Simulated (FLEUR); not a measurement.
# IrPt (R-3m) in FLEUR: notebook

The runs below take IrPt through band structure, equation of state, with LDA.

All numbers are computed with FLEUR MaX-R8.1 (later development tree); they aren't measurements. Logs are shortened: lines on timing, memory, paths and dates and some standing lists are left out, and cuts for length are marked.

## 1. The crystal as given

The structure is trigonal, space group R-3m (No. 166). Conventional cell: a = 2.785 Å, b = 2.785 Å, c = 13.499 Å, α = 90.00°, β = 90.00°, γ = 120.00°. Around Pt (site symmetry -3m) lie 6 Ir at 2.77 Å and 6 Pt at 2.78 Å. Ir (site symmetry -3m) has 6 Pt at 2.77 Å and 6 Ir at 2.78 Å as nearest neighbours.

The cell comes from a database or a generator and needn't be the stable form of this composition.

## 2. Band structure, LDA

The input, inp.xml:

```xml
<?xml version="1.0" encoding="UTF-8" standalone="no"?>
<fleurInput fleurInputVersion="0.39">
   <comment>
      IrPt                                                                                                
   </comment>
   <calculationSetup>
      <cutoffs Kmax="4.15" Gmax="12.9" GmaxXC="12.9" numbands="0"/>
      <scfLoop itmax="60" minDistance="0.00001" maxIterBroyd="15" imix="Anderson" alpha="0.05" precondParam="0.0" spinf="2.0" sdNocoIR="T"/>
      <coreElectrons ctail="T" frcor="F" kcrel="0" coretail_lmax="0"/>
      <xcFunctional name="vwn" relativisticCorrections="F"/>
      <magnetism jspins="1"/>
      <soc l_soc="F" theta="0.0" phi="0.0" spav="F"/>
      <expertModes spex="0" secvar="F"/>
      <geometryOptimization l_f="F" forcealpha="1.0" forcemix="BFGS" epsdisp="0.00001" epsforce="0.00001"/>
      <ldaU l_linMix="F" mixParam="0.05" spinf="1.0"/>
   </calculationSetup>
   <cell>
      <bzIntegration valenceElectrons="49.0" mode="hist" fermiSmearingEnergy="0.00183747">
         <kPointListSelection listName="default-1"/>
         <!-- k-points included here -->
         <xi:include xmlns:xi="http://www.w3.org/2001/XInclude" href="kpts.xml"> </xi:include>
      </bzIntegration>
      <!-- symmetry operations included here -->
      <xi:include xmlns:xi="http://www.w3.org/2001/XInclude" href="sym.xml"> </xi:include>
      <bulkLattice scale="1.0">
         <bravaisMatrix>
[... 35 lines left out ...]
         <lo type="SCLO" l="0" n="5" eDeriv="1"/>
         <lo type="SCLO" l="1" n="5" eDeriv="0"/>
         <lo type="SCLO" l="1" n="5" eDeriv="1"/>
         <lo type="SCLO" l="3" n="4" eDeriv="0"/>
         <lo type="SCLO" l="3" n="4" eDeriv="1"/>
         <lo type="SCLO" l="2" n="5" eDeriv="2"/>
      </species>
   </atomSpecies>
   <atomGroups>
      <atomGroup species="Platinum (Pt)">
         <relPos label="                   1">1.000/2.000 1.000/2.000 1.000/2.000</relPos>
         <force calculate="T" relaxXYZ="TTT"/>
      </atomGroup>
      <atomGroup species="Iridium (Ir)">
         <relPos label="                   2">.0000000000 .0000000000 .0000000000</relPos>
         <force calculate="T" relaxXYZ="TTT"/>
      </atomGroup>
   </atomGroups>
   <output dos="F" band="F" slice="F">
      <checks vchk="F" cdinf="F"/>
      <bandDOS minEnergy="-.5*Htr" maxEnergy="0.5*Htr" sigma="0.015" storeEVData="T"/>
      <vacuumDOS vacdos="F" integ="F" star="F" nstars="0" locx1="0.0" locy1="0.0" locx2="0.0" locy2="0.0" nstm="0" tworkf="0.0"/>
      <unfoldingBand unfoldBand="F" supercellX="1" supercellY="1" supercellZ="1"/>
      <plotting iplot="0" polar="F">
         <plot TwoD="T" vec1="  1.0  0.0  0.0" vec2="  0.0  1.0  0.0" vec3="  0.0  0.0  1.0" zero="  0.0  0.0  0.0" file="plot"/>
      </plotting>
      <chargeDensitySlicing numkpt="0" minEigenval="0.0" maxEigenval="0.0" nnne="0" pallst="F"/>
      <specialOutput eonly="F"/>
      <moessbauerParams electricFieldGradient="T" isomerShift="T" coreHyperfine="T" valenceHyperfine="T"/>
      <magneticCircularDichroism mcd="F" energyLo="-10.0" energyUp="0.0"/>
   </output>
  <!-- We include the file relax.xml here to enable relaxations (see documentation) -->
  <xi:include xmlns:xi="http://www.w3.org/2001/XInclude" href="relax.xml"> <xi:fallback/> </xi:include>
</fleurInput>
```

The input, crystal.txt:

```
IrPt
&input cartesian=F /
1.3924249017  0.8039168918  4.4996969227
-1.3924249017  0.8039168918  4.4996969227
0.0000000000  -1.6078337837  4.4996969227
1.8897261246
1.0 1.0 1.0

2
78 0.5000000000  0.5000000000  0.5000000000
77 0.0000000000  0.0000000000  0.0000000000

&kpt div1=11 div2=11 div3=11 gamma=T /
```

The input, inp.xml (bands):

```
<?xml version="1.0" encoding="UTF-8" standalone="no"?>
<fleurInput fleurInputVersion="0.39">
   <comment>
      IrPt                                                                                                
   </comment>
   <calculationSetup>
      <cutoffs Kmax="4.15" Gmax="12.9" GmaxXC="12.9" numbands="0"/>
      <scfLoop itmax="60" minDistance="0.00001" maxIterBroyd="15" imix="Anderson" alpha="0.05" precondParam="0.0" spinf="2.0" sdNocoIR="T"/>
      <coreElectrons ctail="T" frcor="F" kcrel="0" coretail_lmax="0"/>
      <xcFunctional name="vwn" relativisticCorrections="F"/>
      <magnetism jspins="1"/>
      <soc l_soc="F" theta="0.0" phi="0.0" spav="F"/>
      <expertModes spex="0" secvar="F"/>
      <geometryOptimization l_f="F" forcealpha="1.0" forcemix="BFGS" epsdisp="0.00001" epsforce="0.00001"/>
      <ldaU l_linMix="F" mixParam="0.05" spinf="1.0"/>
   </calculationSetup>
   <cell>
      <bzIntegration valenceElectrons="49.0" mode="hist" fermiSmearingEnergy="0.00183747">
         <kPointListSelection listName="path-1"/>
         <!-- k-points included here -->
         <xi:include xmlns:xi="http://www.w3.org/2001/XInclude" href="kpts.xml"> </xi:include>
      </bzIntegration>
      <!-- symmetry operations included here -->
      <xi:include xmlns:xi="http://www.w3.org/2001/XInclude" href="sym.xml"> </xi:include>
      <bulkLattice scale="1.0">
         <bravaisMatrix>
[... 34 lines left out ...]
         <lo type="SCLO" l="0" n="5" eDeriv="0"/>
         <lo type="SCLO" l="0" n="5" eDeriv="1"/>
         <lo type="SCLO" l="1" n="5" eDeriv="0"/>
         <lo type="SCLO" l="1" n="5" eDeriv="1"/>
         <lo type="SCLO" l="3" n="4" eDeriv="0"/>
         <lo type="SCLO" l="3" n="4" eDeriv="1"/>
         <lo type="SCLO" l="2" n="5" eDeriv="2"/>
      </species>
   </atomSpecies>
   <atomGroups>
      <atomGroup species="Platinum (Pt)">
         <relPos label="                   1">1.000/2.000 1.000/2.000 1.000/2.000</relPos>
         <force calculate="T" relaxXYZ="TTT"/>
      </atomGroup>
      <atomGroup species="Iridium (Ir)">
         <relPos label="                   2">.0000000000 .0000000000 .0000000000</relPos>
         <force calculate="T" relaxXYZ="TTT"/>
      </atomGroup>
   </atomGroups>
   <output dos="F" band="T" slice="F">
      <checks vchk="F" cdinf="F"/>
      <bandDOS minEnergy="-.5*Htr" maxEnergy="0.5*Htr" sigma="0.015" storeEVData="T"/>
      <vacuumDOS vacdos="F" integ="F" star="F" nstars="0" locx1="0.0" locy1="0.0" locx2="0.0" locy2="0.0" nstm="0" tworkf="0.0"/>
      <unfoldingBand unfoldBand="F" supercellX="1" supercellY="1" supercellZ="1"/>
      <plotting iplot="0" polar="F">
         <plot TwoD="T" vec1="  1.0  0.0  0.0" vec2="  0.0  1.0  0.0" vec3="  0.0  0.0  1.0" zero="  0.0  0.0  0.0" file="plot"/>
      </plotting>
      <chargeDensitySlicing numkpt="0" minEigenval="0.0" maxEigenval="0.0" nnne="0" pallst="F"/>
      <specialOutput eonly="F"/>
      <moessbauerParams electricFieldGradient="T" isomerShift="T" coreHyperfine="T" valenceHyperfine="T"/>
      <magneticCircularDichroism mcd="F" energyLo="-10.0" energyUp="0.0"/>
   </output>
  <!-- We include the file relax.xml here to enable relaxations (see documentation) -->
  <xi:include xmlns:xi="http://www.w3.org/2001/XInclude" href="relax.xml"> <xi:fallback/> </xi:include>
</fleurInput>
```

Potentials or basis: all-electron, FLAPW.

Started as:

```
$ inpgen -f crystal.txt -profile fastHighL
$ # inp.xml edited to the form shown
$ fleur_MPI
$ fleur_MPI   # second run, on inp.xml (bands)
```

The log of the run:

```text
Welcome to FLEUR        (www.flapw.de)
      MaX-Release 8.1          (www.max-centre.eu)

 ========== k-point set info ==========
 Selected k-point list: default-1
 k-point list type: mesh
 11 x 11 x 11
 Number of k points: 146

 ------------Calculation Setup---------------------------
 Number of MPI-tasks      :            1
 Number of PE/node        :            1
 Number of OMP-threads    :            1
 Most efficient MPI parallelization for:
           1           2          73         146
 Additional eigenvalue parallelization possible
 Number of basis functions:          356
 Approximate size of matrices (H+S) per k-point:         0.002 GB
 --------------------------------------------------------
 Iteration:     1   Distance:      27.47798461 me/bohr^3
 Iteration:     2   Distance:      18.60928480 me/bohr^3
 Iteration:     3   Distance:      12.99823514 me/bohr^3
 Iteration:     4   Distance:       8.34491273 me/bohr^3
 Iteration:     5   Distance:       5.42740679 me/bohr^3
 Iteration:     6   Distance:       3.63130810 me/bohr^3
 Iteration:     7   Distance:       1.56443884 me/bohr^3
 Iteration:     8   Distance:       0.34990731 me/bohr^3
 Iteration:     9   Distance:       0.13201113 me/bohr^3
 Iteration:    10   Distance:       0.11875697 me/bohr^3
 Iteration:    11   Distance:       0.01907059 me/bohr^3
 Iteration:    12   Distance:       0.00770187 me/bohr^3
 Iteration:    13   Distance:       0.01150372 me/bohr^3
 Iteration:    14   Distance:       0.00212768 me/bohr^3
 Iteration:    15   Distance:       0.00042270 me/bohr^3
 Iteration:    16   Distance:       0.00027849 me/bohr^3
 Iteration:    17   Distance:       0.00021074 me/bohr^3
 Iteration:    18   Distance:       0.00009449 me/bohr^3
 Iteration:    19   Distance:       0.00002295 me/bohr^3
 Iteration:    20   Distance:       0.00000378 me/bohr^3

 ********************************************************************
 Run finished successfully
 Stop message:
   all done
 ********************************************************************
```

It took 2.9 min on 1 thread of Arm Neoverse V1, shared host; peak memory 0.08 GiB.

Results:

```yaml
Free_energy: -987354.2363 eV
Band_gap_along_the_path: none (metal or under the smearing width)
Valence_electrons_inside_the_program's_atomic_spheres: Pt 16.48; Ir 28.84 (radii Pt 2.48, Ir 2.36 bohr)
```

Levels at the corners of the path, in eV from the Fermi level:
| point | band 23 | band 24 | band 25 | band 26 | band 27 | band 28 |
| --- | --- | --- | --- | --- | --- | --- |
| Γ | -1.44 | -1.44 | -0.51 | 0.48 | 0.48 | 6.26 |
| L | -1.64 | -0.11 | 1.03 | 2.84 | 3.60 | 7.18 |
| B1 | -1.74 | -0.20 | 0.31 | 5.07 | 5.24 | 6.21 |
| B | -1.74 | -0.20 | 0.31 | 5.07 | 5.24 | 6.21 |
| Z | -2.98 | -1.83 | -1.83 | -0.77 | -0.77 | 13.15 |
| Γ | -1.44 | -1.44 | -0.51 | 0.48 | 0.48 | 6.26 |
| X | -1.51 | -0.37 | 0.22 | 4.62 | 5.68 | 5.71 |
| Q | -1.51 | -0.37 | 0.22 | 4.62 | 5.68 | 5.71 |
| F | 0.25 | 0.57 | 0.96 | 1.14 | 1.67 | 6.06 |
| P1 | -0.19 | 0.13 | 1.01 | 1.64 | 2.02 | 5.94 |
| Z | -2.98 | -1.83 | -1.83 | -0.77 | -0.77 | 13.15 |
| L | -1.64 | -0.11 | 1.03 | 2.84 | 3.60 | 7.18 |
| P | -0.19 | 0.13 | 1.01 | 1.64 | 2.02 | 5.94 |

Core levels (eV from the Fermi level):
| atom | levels |
| --- | --- |
| 1 Pt | 1s1/2 -78249.2, 2s1/2 -13734.9, 2p1/2 -13166.7, 2p3/2 -11439.3, 3s1/2 -3223.5, 3p1/2 -2968.1, 3p3/2 -2588.5, 4s1/2 -689.8, 3d3/2 -2162.3, 3d5/2 -2080.5, 4p1/2 -581.5, 4p3/2 -490.9, 4d3/2 -313.4, 4d5/2 -296.5, 4f5/2 -69.4, 4f7/2 -66.0 |
| 2 Ir | 1s1/2 -75954.7, 2s1/2 -13274.4, 2p1/2 -12718.5, 2p3/2 -11092.4, 3s1/2 -3100.2, 3p1/2 -2850.8, 3p3/2 -2494.9, 4s1/2 -656.5, 3d3/2 -2077.5, 3d5/2 -2000.5, 4p1/2 -551.3, 4p3/2 -466.9, 4d3/2 -294.3, 4d5/2 -278.6 |

Caveat: spin-orbit coupling is left out, which moves the levels of the heavy elements.

## 3. Equation of state, LDA, 14.20 Å³/atom (volume scaled by 0.94)

Changes to inp.xml since step 2:

```diff
@@ -6,3 +6,3 @@
    <calculationSetup>
-      <cutoffs Kmax="4.15" Gmax="12.9" GmaxXC="12.9" numbands="0"/>
+      <cutoffs Kmax="4.28" Gmax="13.3" GmaxXC="13.3" numbands="0"/>
       <scfLoop itmax="60" minDistance="0.00001" maxIterBroyd="15" imix="Anderson" alpha="0.05" precondParam="0.0" spinf="2.0" sdNocoIR="T"/>
@@ -24,3 +24,3 @@
       <xi:include xmlns:xi="http://www.w3.org/2001/XInclude" href="sym.xml"> </xi:include>
-      <bulkLattice scale="1.0">
+      <bulkLattice scale="0.9795861087">
          <bravaisMatrix>
@@ -34,3 +34,3 @@
       <species name="Platinum (Pt)" element="Pt" atomicNumber="78">
-         <mtSphere radius="2.48" gridPoints="819" logIncrement="0.016"/>
+         <mtSphere radius="2.4" gridPoints="819" logIncrement="0.016"/>
          <atomicCutoffs lmax="10" lnonsphr="10"/>
@@ -51,3 +51,3 @@
       <species name="Iridium (Ir)" element="Ir" atomicNumber="77">
-         <mtSphere radius="2.36" gridPoints="781" logIncrement="0.017"/>
+         <mtSphere radius="2.29" gridPoints="781" logIncrement="0.017"/>
          <atomicCutoffs lmax="9" lnonsphr="9"/>
```

Potentials or basis: all-electron, FLAPW.

Started as:

```
$ inpgen -f crystal.txt -profile fastHighL
$ # inp.xml edited to the form shown
$ fleur_MPI
```

The log of the run:

```text
Welcome to FLEUR        (www.flapw.de)
      MaX-Release 8.1          (www.max-centre.eu)

 ========== k-point set info ==========
 Selected k-point list: default-1
 k-point list type: mesh
 11 x 11 x 11
 Number of k points: 146

 ------------Calculation Setup---------------------------
 Number of MPI-tasks      :            1
 Number of PE/node        :            1
 Number of OMP-threads    :            1
 Most efficient MPI parallelization for:
           1           2          73         146
 Additional eigenvalue parallelization possible
 Number of basis functions:          368
 Approximate size of matrices (H+S) per k-point:         0.002 GB
 --------------------------------------------------------
 Iteration:     1   Distance:      27.37054517 me/bohr^3
 Iteration:     2   Distance:      19.17235238 me/bohr^3
 Iteration:     3   Distance:      13.03242355 me/bohr^3
 Iteration:     4   Distance:       8.60061443 me/bohr^3
 Iteration:     5   Distance:       5.40672927 me/bohr^3
 Iteration:     6   Distance:       4.31082121 me/bohr^3
 Iteration:     7   Distance:       1.65871660 me/bohr^3
 Iteration:     8   Distance:       0.69684947 me/bohr^3
 Iteration:     9   Distance:       0.16294085 me/bohr^3
 Iteration:    10   Distance:       0.12876453 me/bohr^3
 Iteration:    11   Distance:       0.01931700 me/bohr^3
 Iteration:    12   Distance:       0.01754191 me/bohr^3
 Iteration:    13   Distance:       0.00962046 me/bohr^3
 Iteration:    14   Distance:       0.00137635 me/bohr^3
 Iteration:    15   Distance:       0.00135523 me/bohr^3
 Iteration:    16   Distance:       0.00091378 me/bohr^3
 Iteration:    17   Distance:       0.00054168 me/bohr^3
 Iteration:    18   Distance:       0.00020729 me/bohr^3
 Iteration:    19   Distance:       0.00006083 me/bohr^3
 Iteration:    20   Distance:       0.00001759 me/bohr^3
 Iteration:    21   Distance:       0.00001487 me/bohr^3
 Iteration:    22   Distance:       0.00000389 me/bohr^3

 ********************************************************************
 Run finished successfully
 Stop message:
   all done
 ********************************************************************
```

Run time: 3.2 min. Hardware: 1 thread of Arm Neoverse V1, shared host; peak memory 0.09 GiB.

What came out:

```yaml
Free_energy: -987354.3248 eV
Band_gap_on_the_k_mesh: none (metal or under the smearing width)
Valence_electrons_inside_the_program's_atomic_spheres: Pt 16.27; Ir 28.66 (radii Pt 2.4, Ir 2.29 bohr)
```

## 4. Equation of state, LDA, 14.51 Å³/atom (volume scaled by 0.96)

Changes to inp.xml since step 3:

```diff
@@ -24,3 +24,3 @@
       <xi:include xmlns:xi="http://www.w3.org/2001/XInclude" href="sym.xml"> </xi:include>
-      <bulkLattice scale="0.9795861087">
+      <bulkLattice scale="0.9864848297">
          <bravaisMatrix>
```

Started as:

```
$ inpgen -f crystal.txt -profile fastHighL
$ # inp.xml edited to the form shown
$ fleur_MPI
```

Run time: 3.1 min. Hardware: 1 thread of Arm Neoverse V1, shared host; peak memory 0.09 GiB.

It converged, with:

```yaml
Free_energy: -987354.3193 eV
Band_gap_on_the_k_mesh: none (metal or under the smearing width)
Valence_electrons_inside_the_program's_atomic_spheres: Pt 16.23; Ir 28.62 (radii Pt 2.4, Ir 2.29 bohr)
```

## 5. Equation of state, LDA, 15.11 Å³/atom

Changes to inp.xml since step 4:

```diff
@@ -24,3 +24,3 @@
       <xi:include xmlns:xi="http://www.w3.org/2001/XInclude" href="sym.xml"> </xi:include>
-      <bulkLattice scale="0.9864848297">
+      <bulkLattice scale="1.0000000000">
          <bravaisMatrix>
```

Started as:

```
$ inpgen -f crystal.txt -profile fastHighL
$ # inp.xml edited to the form shown
$ fleur_MPI
```

Wall time 3.1 min (1 thread of Arm Neoverse V1, shared host); peak memory 0.1 GiB.

It converged, with:

```yaml
Free_energy: -987354.2338 eV
Band_gap_on_the_k_mesh: none (metal or under the smearing width)
Valence_electrons_inside_the_program's_atomic_spheres: Pt 16.16; Ir 28.56 (radii Pt 2.4, Ir 2.29 bohr)
```

## 6. Equation of state, LDA, 15.72 Å³/atom (volume scaled by 1.04)

Changes to inp.xml since step 5:

```diff
@@ -24,3 +24,3 @@
       <xi:include xmlns:xi="http://www.w3.org/2001/XInclude" href="sym.xml"> </xi:include>
-      <bulkLattice scale="1.0000000000">
+      <bulkLattice scale="1.0131594038">
          <bravaisMatrix>
```

Potentials or basis: all-electron, FLAPW.

Started as:

```
$ inpgen -f crystal.txt -profile fastHighL
$ # inp.xml edited to the form shown
$ fleur_MPI
```

It took 3.3 min on 1 thread of Arm Neoverse V1, shared host; peak memory 0.1 GiB.

Results (log left out):

```yaml
Free_energy: -987354.0686 eV
Band_gap_on_the_k_mesh: none (metal or under the smearing width)
Valence_electrons_inside_the_program's_atomic_spheres: Pt 16.10; Ir 28.51 (radii Pt 2.4, Ir 2.29 bohr)
```

## 7. Equation of state, LDA, 16.02 Å³/atom (volume scaled by 1.06)

Changes to inp.xml since step 6:

```diff
@@ -24,3 +24,3 @@
       <xi:include xmlns:xi="http://www.w3.org/2001/XInclude" href="sym.xml"> </xi:include>
-      <bulkLattice scale="1.0131594038">
+      <bulkLattice scale="1.0196128224">
          <bravaisMatrix>
```

Started as:

```
$ inpgen -f crystal.txt -profile fastHighL
$ # inp.xml edited to the form shown
$ fleur_MPI
```

Run time: 3.5 min. Hardware: 1 thread of Arm Neoverse V1, shared host; peak memory 0.1 GiB.

It converged, with:

```
Free energy                                           : -987353.9623 eV
Band gap on the k mesh                                : none (metal or under the smearing width)
Valence electrons inside the program's atomic spheres : Pt 16.07; Ir 28.48 (radii Pt 2.4, Ir 2.29 bohr)
```

## 8. Equation of state, LDA

This step only gathers the single runs of the series.

What came out:

| Property | Result |
| --- | --- |
| Equilibrium volume | 14.29 Å³/atom |
| Bulk modulus at fixed shape and positions | 356 GPa |
| Pressure derivative of the bulk modulus | 5.3 (rough: it moves with the points fitted) |

Energy against volume, from the lowest point:
| volume (Å³/atom) | energy (meV/atom) |
| --- | --- |
| 14.204 | 0.00 |
| 14.506 | 2.77 |
| 15.111 | 45.52 |
| 15.715 | 128.12 |
| 16.017 | 181.28 |

Caveat: the cell was scaled at fixed shape and fractional positions, which overstates the stiffness of a crystal with free parameters, most of all of layers and chains.
